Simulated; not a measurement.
Which functional gives which lattice for As₂Ru?

Starting cell:

```yaml
crystal:
  lattice:
    - [5.43653, 0.00000, 0.00000]
    - [0.00000, 6.18035, 0.00000]
    - [0.00000, 0.00000, 2.96526]
  atoms:
    - { symbol: As, position: [0.16977, 0.36520, 0.00000] }
    - { symbol: As, position: [0.83023, 0.63480, 0.00000] }
    - { symbol: As, position: [0.66977, 0.13480, 0.50000] }
    - { symbol: As, position: [0.33023, 0.86520, 0.50000] }
    - { symbol: Ru, position: [0.00000, 0.00000, 0.00000] }
    - { symbol: Ru, position: [0.50000, 0.50000, 0.50000] }
```

Plane waves and PAW, scalar-relativistic (no spin–orbit coupling), 4×4×8 k-mesh. No spin polarisation. In the setting of the table the starting cell (space group Pnnm) has 5.437 × 6.180 × 2.965 Å. Each functional was followed to zero pressure with shape and atoms relaxed, then fitted over four more volumes within ±4 % of it.

Question: What cell, stiffness and gap does each give?

Answer: 
```
  functional  V0 (Å³/atom)                     cell  B0 (GPa)  B′ from the pressures  gap on the mesh  cutoff (eV)
PBE + D3(BJ)         16.62  5.436 × 6.180 × 2.968 Å       162                    4.6          0.50 eV          420
   RPBE + D4         16.41  5.421 × 6.159 × 2.948 Å       169                    4.8          0.48 eV          420
      revPBE         17.37  5.506 × 6.262 × 3.023 Å       142                    4.9          0.51 eV          420
```

The volumes span 5.9 %, from RPBE + D4 to revPBE, and the stiffness falls as the cell grows.

Caveats: gaps at these levels are rough, and mostly too small.

Points behind the fit for PBE + D3(BJ):

| V (Å³/atom) | E − Emin (meV/atom) | P (GPa) |
| --- | --- | --- |
| 15.951 | 14.56 | 7.29 |
| 16.284 | 3.50 | 3.44 |
| 16.616 | 0.00 | 0.03 |
| 16.948 | 3.22 | -3.06 |
| 17.281 | 12.44 | -5.78 |

Cost: 18 of the runs behind this (inputs of 6 atoms) took 8.4 to 18 s of wall time each (median 16 s), on 4 threads of Arm Neoverse V1. Launch command: `dft run input.yaml --threads 4 --pin off --max-ram 8192MiB --backend cpu --events-out ev --progress --plain --runs-dir out`. The hosts were shared, so the times are rough. The program was a development build.
